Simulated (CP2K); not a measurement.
A run of CP2K 2026.2:

Contents of vse2_scf.inp:

```
&GLOBAL
  PROJECT vse2_scf
  RUN_TYPE ENERGY_FORCE
  PRINT_LEVEL LOW
&END GLOBAL
&FORCE_EVAL
  METHOD QS
  STRESS_TENSOR ANALYTICAL
  &DFT
    BASIS_SET_FILE_NAME BASIS_MOLOPT_UZH
    POTENTIAL_FILE_NAME POTENTIAL_UZH
    UKS T
    MULTIPLICITY 4
    &MGRID
      CUTOFF 450
      REL_CUTOFF 60
      NGRIDS 4
    &END MGRID
    &QS
      METHOD GPW
      EPS_DEFAULT 1.0E-10
    &END QS
    &KPOINTS
      SCHEME MONKHORST-PACK 9 9 5
      GAMMA_CENTERED T
      SYMMETRY T
      SYMMETRY_BACKEND SPGLIB
    &END KPOINTS
    &SCF
      SCF_GUESS ATOMIC
      EPS_SCF 1.0E-6
      MAX_SCF 150
      ADDED_MOS 15 18
      CHOLESKY OFF
      EPS_EIGVAL 1.0E-7
      &DIAGONALIZATION ON
        ALGORITHM STANDARD
      &END DIAGONALIZATION
      &MIXING ON
        METHOD PULAY_MIXING
        ALPHA 0.4
        BETA 1.5
        NBUFFER 6
      &END MIXING
      &SMEAR ON
        METHOD FERMI_DIRAC
        ELECTRONIC_TEMPERATURE [K] 580.226
      &END SMEAR
    &END SCF
    &XC
      &XC_FUNCTIONAL PBE
      &END XC_FUNCTIONAL
    &END XC
    &PRINT
      &KPOINTS ON
      &END KPOINTS
      &MULLIKEN ON
      &END MULLIKEN
      &MO ON
        ENERGIES T
        OCCUPATION_NUMBERS T
        &EACH
          QS_SCF 0
        &END EACH
        ADD_LAST NUMERIC
      &END MO
      &LOWDIN ON
      &END LOWDIN
      &HIRSHFELD ON
        SHAPE_FUNCTION DENSITY
      &END HIRSHFELD
      &E_DENSITY_CUBE ON
        STRIDE 1
      &END E_DENSITY_CUBE
      &V_HARTREE_CUBE ON
        STRIDE 1
      &END V_HARTREE_CUBE
      &ELF_CUBE ON
        STRIDE 1
      &END ELF_CUBE
    &END PRINT
  &END DFT
  &SUBSYS
    &CELL
      A 3.3550000000 0.0000000000 0.0000000000
      B -1.6775000000 2.9055152297 0.0000000000
      C 0.0000000000 0.0000000000 6.1340000000
      PERIODIC XYZ
    &END CELL
    &COORD
      SCALED
      Se  0.6681230000 0.3124220000 0.7557140000
      Se  0.3364280000 0.6624350000 0.2480510000
      V   0.0131860000 0.0031230000 -0.0087430000
    &END COORD
    &KIND Se
      BASIS_SET TZVP-MOLOPT-PBE-GTH-q6
      POTENTIAL GTH-PBE-q6
    &END KIND
    &KIND V
      BASIS_SET TZVP-MOLOPT-PBE-GTH-q13
      POTENTIAL GTH-PBE-q13
      MAGNETIZATION 2.0
    &END KIND
    &PRINT
      &ATOMIC_COORDINATES ON
      &END ATOMIC_COORDINATES
      &CELL ON
      &END CELL
    &END PRINT
  &END SUBSYS
  &PRINT
    &FORCES ON
    &END FORCES
    &STRESS_TENSOR ON
    &END STRESS_TENSOR
  &END PRINT
&END FORCE_EVAL
```

Potentials or basis: POTENTIAL_UZH Se GTH-PBE-q6, V GTH-PBE-q13; TZVP-MOLOPT-PBE-GTH basis.

Command:

```console
$ OMP_NUM_THREADS=2 cp2k.psmp -i vse2_scf.inp -o vse2_scf.out
```

Hardware: 2 threads of Intel(R) Xeon(R) Platinum 8259CL CPU @ 2.50GHz (Skylake/Cascade Lake), with other jobs on the host.

Question: How long does it take, and how much memory?

Answer: Wall time 4.5 min on 2 threads of Intel(R) Xeon(R) Platinum 8259CL CPU @ 2.50GHz (Skylake/Cascade Lake), on a shared host, peak memory 0.61 GiB. Counts: scf iterations 28, k points 203, basis 69, bands 29, force evaluations 1.
